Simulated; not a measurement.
**KZnAs, one cell by several methods**

```
K Zn As
1.0
     4.23000    0.00000    0.00000
    -2.11500    3.66329    0.00000
     0.00000    0.00000   10.23400
K Zn As
2 2 2
Cartesian
  0.0000 0.0000 0.0000
  0.0000 0.0000 5.1170
  0.0000 2.4422 7.6755
  2.1150 1.2211 2.5585
  0.0000 2.4422 2.5585
  2.1150 1.2211 7.6755
```

Atom numbers follow the list: K1, K2, Zn3, Zn4, As5, As6.

Conventional cell: a = 4.230 Å, b = 4.230 Å, c = 10.234 Å, α = 90.00°, β = 90.00°, γ = 120.00°. K (atom 1) has 6 Zn at 3.54 Å and 6 As at 3.54 Å as nearest neighbours. Zn (atom 3) has 3 As at 2.44 Å as nearest neighbours. As (atom 5) is surrounded by 3 Zn at 2.44 Å.

The cell is COD entry 7221178, as deposited and not checked against the literature; nothing was relaxed.

Levels of theory: DFT, PBE, PAW with the program's default frozen-core files, scalar-relativistic; DFT, PBE, all-electron LAPW, scalar-relativistic.

For PAW: a Γ-centred 8×8×3 k mesh, Fermi–Dirac smearing of 0.05 eV, cutoff 420 eV, no spin polarisation. LAPW targets a basis error of 0.5 meV/atom. The runs share mesh, smearing and spin set-up. Plane-wave (PAW) pressures include the program's estimate of the Pulay term.

Stress and pressure are positive in compression.

Levels count from the top of the valence band.

PAW results:

| quantity | PAW |
| --- | --- |
| pressure (GPa) | 1.04 |
| stress xx (GPa) | 1.14 |
| stress zz (GPa) | 0.85 |
| band gap (eV) | 0.370 |
| highest filled level at A (eV) | -0.069 |
| lowest empty level at A (eV) | 0.815 |
| highest filled level at L (eV) | -0.935 |
| lowest empty level at L (eV) | 1.616 |
| highest filled level at H (eV) | -0.702 |
| lowest empty level at H (eV) | 1.596 |

Problem. What does full-potential LAPW give for the same quantities?

Solution. 
```csv
quantity,LAPW
pressure (GPa),1.05
stress xx (GPa),1.15
stress zz (GPa),0.85
band gap (eV),0.372
highest filled level at A (eV),-0.069
lowest empty level at A (eV),0.818
highest filled level at L (eV),-0.933
lowest empty level at L (eV),1.618
highest filled level at H (eV),-0.700
lowest empty level at H (eV),1.598
```

Run times: of two timed runs behind this (inputs of 6 atoms), the shorter needed 30 s of wall time and the longer 59 s, on 2 threads (processor not recorded). The program was a development build.
